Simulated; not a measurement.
# Fermi surface of Si2Ni (Fm-3m)

```
CELL_PARAMETERS angstrom
0.00000 2.69436 2.69436
2.69436 0.00000 2.69436
2.69436 2.69436 0.00000
ATOMIC_POSITIONS crystal
Si 0.25000 0.25000 0.25000
Si 0.75000 0.75000 0.75000
Ni 0.00000 0.00000 0.00000
```

Level of theory, where no other is named: r²SCAN, all-electron LAPW, scalar-relativistic. k mesh 10×10×10, fine mesh 14×14×14, Fermi-Dirac smearing of 0.050 eV, basis error target 1 meV/atom. The cell was relaxed by PAW under this functional.

Levels and slopes are solved on a 14×14×14 mesh, and each state is taken as quadratic over its cell.

Task: What is the density of states at the Fermi level, and which bare Sommerfeld coefficient follows?

Result: N(E_F) = 0.272 states/eV/atom (both spins), so γ = (π²/3) k_B² N(E_F) = 0.641 mJ/(mol-atom K²) without electron-phonon or spin-fluctuation enhancement.

Task: What Drude plasma energy and σ/τ do the band velocities give?

Result: (ħω_p,α)² = (e²/ε₀VN_k) Σ_nkσ (∂E/∂k_α)² δ(E − E_F) gives ħω_p = (5.25, 5.25, 5.25) eV along x, y, z, and σ/τ = ε₀ω_p² = 5.64×10²⁰ Ω⁻¹m⁻¹s⁻¹ along x. Weighted by the density of states, the mean Fermi speed is 0.643×10⁶ m/s; the surface has an area of 10.9 Å⁻² for each spin direction.

Task: Which bands cross the Fermi level, and what do they carry?

Result: 

```tsv
band	filled part	N (states/eV/cell)	speed (10⁶ m/s)	5th to 95th percentile	area (Å⁻²)	filling
1	1.00	0.0284	0.414	0.12 to 0.74	0.246	nearly full
2	0.98	0.0508	1.06	0.69 to 1.37	1.13	nearly full
3	0.93	0.168	0.987	0.65 to 1.43	3.47	nearly full
4	0.09	0.568	0.514	0.30 to 0.80	6.09	nearly empty
```

Task: Map the plane k₃ = 0 of the mesh: how many bands lie under the Fermi level at each point, counted from the least on the plane?

Result: k₁ runs to the right and k₂ upwards, each from −½ to ½ with 0 in the middle (the axes needn't be at right angles):
```
44333333333344
43333333333444
33333333334443
33333321234433
33333221133333
33332221112333
33331110111333
33332111222333
33333311223333
33344321233333
33444333333333
44443333333333
44433333333334
44433333333344
```

Task: On PAW files the program sums the optical response inside the mesh cells, interband lines and its own Drude term. Where does ε₁ rise through zero (a sharp plasmon if ε₂ is small there), and how much light is reflected?

Result: 

```
Fine mesh                         : 14, 14, 14
Window top                        : 20 eV
Line width                        : 0.2 eV
Drude damping                     : 0.03 eV
ε₁ rises through zero at x        : 1.44, 4.29, 19.85 eV
ε₂ there x                        : 9.31, 10.36, 0.31
Plasma energy (x, y, z)           : 5.372, 5.372, 5.372 eV
Reflectivity at 1 eV, x-polarised : 0.7694
Reflectivity at 2 eV, x-polarised : 0.4048
Reflectivity at 3 eV, x-polarised : 0.5661
```

The plasma energy here is the program's own sum at the run's smearing; it differs from the value above by up to 2 %, through mesh and smearing.

Task: What does PAW give for the same cell?

Result: N(E_F) = 0.272 states/eV/atom and ħω_p,x = 5.25 eV.

Keep in mind: these sums move with the mesh, by several per cent and more for small sheets; frozen-core PAW files fitted under PBE, their cores solved anew for the functional of the run.

Of two timed runs behind this (r2SCAN band structure; inputs of 3 atoms), the shorter needed 46 s of wall time and the longer 47 s, on 2 threads of Arm Neoverse V2. Launch command: `dft run input.yaml --threads 2 --pin off --max-ram 6144MiB --backend cpu --events-out ev --progress --plain --runs-dir out`. The hosts were shared with other jobs. The program was a development build.
